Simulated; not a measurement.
# Relativity in LaAg

```yaml
crystal:
  lattice:
    - [3.80799, 0.00000, 0.00000]
    - [0.00000, 3.80799, 0.00000]
    - [0.00000, 0.00000, 3.81828]
  atoms:
    - { symbol: La, position: [0.50000, 0.50000, 0.50000] }
    - { symbol: Ag, position: [0.00000, 0.00000, 0.00000] }
```

Atoms are numbered in the order listed.

The cell is the one relaxed in the Materials Project (mp-1948), not relaxed further here; entries there can be hypothetical.

One fixed cell is solved with PBEsol by full-potential LAPW under different relativistic treatments. Pressure is positive in compression.

Numerical set-up: a Γ-centred 10×10×10 k mesh, Fermi–Dirac smearing of 0.05 eV, basis error target 1 meV/atom, no spin polarisation.

```tsv
setting	P (GPa)
scalar-relativistic	-2.41
non-relativistic	0.19
with spin–orbit coupling	-2.46
scalar-relativistic, point nuclei	-2.41
scalar-relativistic, inner shells corrected to Dirac	-2.40
```

Timing: 5 timed runs behind this (inputs of 2 atoms) took 35 s to 6.5 min of wall time each (median 39 s), on one thread (processor not recorded). The program was a development build.
